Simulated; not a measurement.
Li₂BeF₄ — coordination and ⁷Li quadrupole coupling

Cell: a computed structure from the Materials Project (it need not be an observed phase), atoms as given.

```cif
data_Li2BeF4
_symmetry_space_group_name_H-M 'R-3:H'
_symmetry_Int_Tables_number 148
_cell_length_a 13.2253
_cell_length_b 13.2253
_cell_length_c 8.8369
_cell_angle_alpha 90.000
_cell_angle_beta 90.000
_cell_angle_gamma 120.000
loop_
_atom_site_label
_atom_site_type_symbol
_atom_site_symmetry_multiplicity
_atom_site_Wyckoff_symbol
_atom_site_fract_x
_atom_site_fract_y
_atom_site_fract_z
Li1 Li 18 f 0.3167 0.4583 0.5815
Li7 Li 18 f 0.9801 0.7862 0.5813
Be Be 18 f 0.9849 0.7882 0.2491
F19 F 18 f 0.1273 0.9179 0.6064
F25 F 18 f 0.5901 0.1286 0.4363
F31 F 18 f 0.6617 0.0096 0.5815
F37 F 18 f 0.1113 0.8953 0.2519
```

One atom of each set is listed; the run and its k-mesh use a cell of 42 atoms with edges of 8.18, 8.18, 8.18 Å.

Level of theory: DFT, PBE, plane waves and PAW, scalar-relativistic, 420 eV cutoff, Γ-centred 3×3×3 k-points, Fermi–Dirac smearing 0.02 eV.

Q(⁷Li) = -40.10 mb.

**Question.** Order the Li environments from the weakest to the strongest quadrupole coupling.
A. Li7: 4 F at 1.84–1.87 Å; also 1 F at 2.96 Å
B. Li1: 4 F at 1.83–1.85 Å

**Answer.** B (0.030 MHz, η = 0.77), A (0.050 MHz, η = 0.84).

With these PAW files V_zz is typically within 2 to 3 % of all-electron values, but misses above 10 % occur on Li.

Timing: the run behind this (42 atoms in its input) took 56 s of wall time on one thread of Arm Neoverse V1. Launch command: `dft run input.yaml --threads 1 --pin off --max-ram 2560MiB --backend cpu --events-out ev --progress --plain --runs-dir out`. The host was shared, and the program was a development build.
